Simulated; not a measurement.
## Two inputs for ZrMo2O8

Cell: a structure deposited in the COD, taken as it stands.

Space group C2/c (No. 15); a = 11.4330, b = 7.9350, c = 7.4600 Å, β = 122.32°.

| site | Wyckoff | site symmetry | x | y | z |
| --- | --- | --- | --- | --- | --- |
| Zr | 4e | 2 | 0.5000 | 0.4822 | 0.7500 |
| Mo | 8f | 1 | 0.7149 | 0.7793 | 0.7577 |
| O7 | 8f | 1 | 0.6293 | 0.9625 | 0.6677 |
| O11 | 8f | 1 | 0.6531 | 0.6635 | 0.9378 |
| O15 | 8f | 1 | 0.3501 | 0.3003 | 0.7119 |
| O19 | 8f | 1 | 0.5921 | 0.6148 | 0.5772 |

One atom of each set is listed; the run and its k-mesh use a cell of 22 atoms with edges of 6.96, 6.96, 7.46 Å.

Reference run. The numbers come from a DFT calculation (PBE, plane waves and PAW, scalar-relativistic, 420 eV cutoff, Γ-centred 4×4×4 k-points, Fermi–Dirac smearing 0.02 eV).

**Question.** The input is changed as follows: `total_charge`: not typed → -1. What happens to V_zz (10²¹ V/m²) and η?

**Answer.** 

```tsv
site	V_zz reference	η reference	V_zz changed	η changed
Zr	4.28	0.76	3.75	0.61
Mo	-14.72	0.65	15.74	0.98
O7	1.97	0.40	1.73	0.50
O11	-3.39	0.87	-3.07	0.93
O15	-4.21	0.22	-3.35	0.37
O19	-4.31	0.98	4.00	0.93
```

The largest change of V_zz along a kept axis is on O15, from -4.21 to -3.35. The whole tensor moves most on Mo, by 3.63 along its most changed direction. In per cent, |V_zz| changes by -12 on Zr, -20 to -10 on O (all sites that start above 2, bar those whose gradient vanishes or changes sign or whose main axis turns by over 40°). Where |V_zz| stays above 0.1 and the axes keep their order, η moves most on Zr, from 0.76 to 0.61. On O15 V_xx and V_yy change places (or their axes turn by over 50°), so the two values of η hide a larger change. On Mo, O19 the largest principal value lies along another axis in the second run, so the two V_zz can't be compared directly. The changed cell holds a charge of -1 on a uniform background, so it isn't the neutral crystal. It has an odd number of electrons and no spin polarisation, so the extra carrier is shared by both spins and spread out, where a real one carries spin and can localise. At these positions the changed run has forces up to 1.5 eV/Å, so its atoms aren't at their own equilibrium. The gap no longer holds the Fermi energy in the changed run, so its gradients also hang on the k-mesh and the smearing. SCF iterations: 10 and 9.

On the reference run: At this cell the PBE pressure is 6 GPa, so with PBE the cell would grow if it were relaxed. The largest force is 0.8 eV/Å, so the atoms aren't at the calculated equilibrium and relaxing them would move these values. Without spin–orbit coupling (the program notes it for Mo and Zr) the gradients can shift by some per cent, and by up to a factor of two, as the program warns.

Of two timed runs behind this (inputs of 22 atoms), the shorter took 2.3 min of wall time and the longer 2.5 min, on one thread of Arm Neoverse N1. Launch command: `dft run input.yaml --threads 1 --pin off --max-ram 3072MiB --backend cpu --events-out ev --progress --plain --runs-dir out`. The hosts were shared, so the times are rough. The program was a development build.
